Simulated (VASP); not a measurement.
A VASP 6.6.1 single-point calculation on HCl

INCAR

```
IBRION = -1
EDIFF = 1E-7
LCHARG = .FALSE.
NELM = 120
ADDGRID = .TRUE.
NBANDS = 11
PREC = Accurate
ISIF = 2
LASPH = .TRUE.
SIGMA = 0.02
ENCUT = 520
NSW = 0
ISMEAR = -1
GGA = PE
LWAVE = .FALSE.
ALGO = Conjugate
LREAL = .FALSE.
```

KPOINTS

```
KPOINTS created by Atomic Simulation Environment
0
Gamma
10 10 10
0 0 0
```

POSCAR

```
H  Cl
 1.0000000000000000
     0.0000000000000000    3.4081898358118434    3.4083410983288918
     1.5304107752968577    0.0000000000000000    3.4083410983288918
     1.5304107752968577    3.4081898358118434    0.0000000000000000
 H   Cl
   1   1
Cartesian
 -0.0000000000000000  0.0000000000000000  0.0000000000000000
  1.5304107752968577  3.4081898358118434  3.4083410983288918
```

The recommended PBE PAW datasets give the neutral cell 8 valence electrons.

Command

```
mpirun -np 1 vasp_std
```

OSZICAR

```
N       E                     dE             d eps       ncg     rms           ort
DAV:   1     0.298526346396E+02    0.29853E+02   -0.40951E+03  1881   0.662E+02
DAV:   2    -0.385670509534E+01   -0.33709E+02   -0.32552E+02  1881   0.114E+02
DAV:   3    -0.559321217776E+01   -0.17365E+01   -0.17342E+01  1881   0.274E+01
DAV:   4    -0.560526153980E+01   -0.12049E-01   -0.12048E-01  1881   0.265E+00
DAV:   5    -0.560539871770E+01   -0.13718E-03   -0.13718E-03  1881   0.264E-01
SDA:   6    -0.550259057497E+01    0.10281E+00   -0.13718E-03  1881   0.174E+00   0.000E+00
CGA:   7    -0.555405342732E+01   -0.51463E-01   -0.51445E-01  1881   0.156E-01   0.277E-03
CGA:   8    -0.556047421493E+01   -0.64208E-02   -0.64220E-02  1881   0.249E-02  -0.641E-05
CGA:   9    -0.556138595387E+01   -0.91174E-03   -0.91180E-03  1881   0.386E-03  -0.438E-06
CGA:  10    -0.556153359006E+01   -0.14764E-03   -0.14761E-03  1881   0.461E-04   0.194E-06
CGA:  11    -0.556155143577E+01   -0.17846E-04   -0.17970E-04  1881   0.548E-05  -0.943E-06
CGA:  12    -0.556155363521E+01   -0.21994E-05   -0.21645E-05  1881   0.783E-06   0.264E-06
CGA:  13    -0.556155397526E+01   -0.34005E-06   -0.32548E-06  1881   0.127E-06   0.129E-06
CGA:  14    -0.556155404717E+01   -0.71914E-07   -0.73124E-07  1881   0.256E-07  -0.610E-08
   1 F= -.55615540E+01 E0= -.55615540E+01  d E =-.448983E-12
```

From OUTCAR

```
k-points           NKPTS =    171   k-points in BZ     NKDIM =    171   number of bands    NBANDS=     11

   NELECT =       8.0000    total number of electrons

   dimension x,y,z NGX =    36 NGY =   28 NGZ =   28
   dimension x,y,z NGXF=    72 NGYF=   56 NGZF=   56

  energy-cutoff  :      520.00
  volume of cell :       35.56
      direct lattice vectors                 reciprocal lattice vectors
     0.000000000  3.408189836  3.408341098    -0.326709670  0.146705443  0.146698932
     1.530410775  0.000000000  3.408341098     0.326709670 -0.146705443  0.146698932
     1.530410775  3.408189836  0.000000000     0.326709670  0.146705443 -0.146698932

 k-points in reciprocal lattice and weights: KPOINTS created by Atomic Simulation Env
   0.00000000  0.00000000  0.00000000       0.001
   0.10000000  0.00000000 -0.00000000       0.008
   0.20000000  0.00000000 -0.00000000       0.008
   0.30000000  0.00000000 -0.00000000       0.008
   0.40000000  0.00000000  0.00000000       0.008
   0.50000000  0.00000000  0.00000000       0.004
   0.10000000  0.10000000  0.00000000       0.002
   0.20000000  0.10000000  0.00000000       0.008
   ...

 E-fermi :  -1.4492

 k-point     1 :       0.0000    0.0000    0.0000
  band No.  band energies     occupation
      1     -16.6378      2.00000
      2      -2.3610      2.00000
      3      -2.2145      2.00000
      4      -2.2143      2.00000
      5       1.1304      0.00000
      6       5.2322      0.00000
      7       9.1506      0.00000
      8      14.5195      0.00000
      9      14.5196      0.00000
     10      15.5497      0.00000
     11      16.1215      0.00000

 k-point     2 :       0.1000    0.0000   -0.0000
  band No.  band energies     occupation
      1     -16.5101      2.00000
      2      -3.6777      2.00000
      3      -2.2398      2.00000
      4      -2.2169      2.00000
      5       2.6664      0.00000
      6       5.5487      0.00000
      7       9.3551      0.00000
      8      12.8672      0.00000
      9      12.9622      0.00000
     10      15.1841      0.00000
     11      17.8596      0.00000

 k-point     3 :       0.2000    0.0000   -0.0000
  band No.  band energies     occupation
      1     -16.1423      2.00000
      2      -5.7036      2.00000
      3      -2.2859      2.00000
      4      -2.2177      2.00000
      5       5.2762      0.00000
      6       6.4315      0.00000
      7       9.5587      0.00000
      8      11.0870      0.00000
      9      11.7123      0.00000
     10      14.4863      0.00000
     11      17.6580      0.00000

 k-point     4 :       0.3000    0.0000   -0.0000
  band No.  band energies     occupation
      1     -15.5932      2.00000
      2      -7.5333      2.00000
      3      -2.3057      2.00000
      4      -2.2065      2.00000
      5       6.7796      0.00000
      6       8.5759      0.00000
      7       8.7801      0.00000
      8      10.3286      0.00000
      9      12.3850      0.00000
     10      13.7632      0.00000
     11      16.3545      0.00000

 k-point     5 :       0.4000    0.0000    0.0000
  band No.  band energies     occupation
      1     -15.0168      2.00000
      2      -8.8964      2.00000
      3      -2.2935      2.00000
      4      -2.1872      2.00000
      5       6.7366      0.00000
      6       7.9745      0.00000
      7      11.0564      0.00000
      8      11.4667      0.00000
      9      13.2487      0.00000
     10      14.0210      0.00000
     11      15.5573      0.00000

 ...

  Total        0.3101337      0.3292194      0.3290536      0.0000000      0.0000000      0.0000000
  in kB       13.9750913     14.8351254     14.8276530      0.0000000      0.0000000      0.0000000
  external PRESSURE =      14.5459566 kB  Pullay stress =       0.0000000 kB

 POSITION                                       TOTAL-FORCE (eV/Angst)
 -----------------------------------------------------------------------------------
      0.00000      0.00000      0.00000         0.000000      0.000000      0.000000
      1.53041      3.40819      3.40834        -0.000000     -0.000000      0.000000
 -----------------------------------------------------------------------------------
    total drift:                                0.000000      0.000000      0.000000

  FREE ENERGIE OF THE ION-ELECTRON SYSTEM (eV)
  ---------------------------------------------------
  free  energy   TOTEN  =        -5.5615540472 eV

  energy  without entropy=       -5.5615540472  energy(sigma->0) =       -5.56155405
```

It converged. Results: gap between bands v and c on the k mesh 2.58 eV; least direct gap on the k mesh 2.93 eV; pressure 1.5 GPa. Band v is the last that the valence electrons fill when counted band by band, and c is the next.

On sound settings PBE gives a gap of 2.58 eV on its mesh and a pressure of 1.5 GPa for the intended cell.

The run took about 68 s on one core of a shared host (Intel Xeon Platinum 8488C) and held 0.32 GiB at most.
